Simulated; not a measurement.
**¹⁷O NMR of the central transition in RbYP₂O₇**

Cell: a measured structure from the Crystallography Open Database (COD), its atoms then relaxed with PBE in this cell.

Space group P2_1/c (No. 14); a = 7.7060, b = 10.9270, c = 8.6490 Å, β = 105.31°.

| site | Wyckoff | site symmetry | x | y | z |
| --- | --- | --- | --- | --- | --- |
| Rb | 4e | 1 | 0.1899 | 0.3160 | 0.0586 |
| Y | 4e | 1 | 0.2314 | 0.5952 | 0.7522 |
| P9 | 4e | 1 | 0.4440 | 0.6415 | 0.1881 |
| P13 | 4e | 1 | 0.1339 | 0.9008 | 0.8148 |
| O17 | 4e | 1 | 0.3399 | 0.9263 | 0.8068 |
| O21 | 4e | 1 | 0.0767 | 0.7270 | 0.2457 |
| O25 | 4e | 1 | 0.6339 | 0.5873 | 0.2357 |
| O29 | 4e | 1 | 0.1374 | 0.5901 | 0.4903 |
| O33 | 4e | 1 | 0.3385 | 0.6088 | 0.0178 |
| O37 | 4e | 1 | 0.0178 | 0.4991 | 0.2127 |
| O41 | 4e | 1 | 0.4518 | 0.7785 | 0.2261 |

One atom of each set is listed.

Method: Kohn–Sham DFT, PBE, plane waves and PAW, scalar-relativistic, 420 eV cutoff, Γ-centred 4×3×3 k-points, Fermi–Dirac smearing 0.02 eV.

¹⁷O has I = 5/2 and Q = -25.58 mb (Pyykkö 2018); at 11.7 T its Larmor frequency is ν₀ = 67.6 MHz. Only the quadrupole interaction is simulated: positions count from each site's isotropic chemical shift, and shift anisotropy, dipolar and J coupling are left out.

Q: Give C_Q, η, the quadrupolar product P_Q = |C_Q|(1 + η²/3)^½, the second-order isotropic shift and the breadth of the pattern (static powder) for each O site.

A: 

```
site                                                         first shell  C_Q (MHz)     η  P_Q (MHz)  δ_QIS (ppm)  breadth (kHz)
 O17                                      2 P at 1.63–1.64 Å, angle 126°      -7.88  0.56       8.28        -90.2           43.3
 O21  1 P at 1.54 Å, 1 Y at 2.27 Å, angle 132°; also 2 Rb at 2.92–3.14 Å      -5.33  0.18       5.36        -37.8           15.3
 O25       1 P at 1.53 Å, 1 Y at 2.24 Å, angle 139°; also 1 Rb at 3.16 Å      -5.36  0.16       5.38        -38.0           15.2
 O29                            1 P at 1.52 Å, 1 Y at 2.19 Å, angle 162°      -5.46  0.20       5.49        -39.7           16.2
 O33                            1 P at 1.52 Å, 1 Y at 2.23 Å, angle 165°      -5.51  0.08       5.52        -40.0           15.0
 O37  1 P at 1.54 Å, 1 Y at 2.27 Å, angle 129°; also 2 Rb at 2.91–3.19 Å      -5.35  0.11       5.37        -37.8           14.6
 O41       1 P at 1.53 Å, 1 Y at 2.25 Å, angle 129°; also 1 Rb at 2.92 Å      -5.42  0.18       5.45        -39.1           15.8
```

δ_QIS = −(ν_Q²/30ν₀²)[I(I+1) − 3/4](1 + η²/3) × 10⁶ ppm with ν_Q = 3|C_Q|/[2I(2I−1)]; it falls as 1/B₀² in ppm, and the breadth as 1/B₀ in kHz.

At O21, O25, O29, O33, O37 and O41 V_zz points along the shorter of its two bonds, to P (within 4°) in each case. At O17 V_zz runs parallel to the line that joins its two neighbours (within 1°).

Without spin–orbit coupling (the program notes it for Y) the gradients can shift by some per cent, and by up to a factor of two, as the program warns. The database positions were far from equilibrium, so the relaxed structure may not be the compound's real one.

The relaxation (8 steps) took 6.6 min of wall time (26 min of CPU time) and 3.6 GiB at its peak, on 4 threads of Arm Neoverse V1 (aarch64; 8 cores open to the job, memory cap 8.0 GiB, no GPU), a shared host with a load of 0.5 a core.
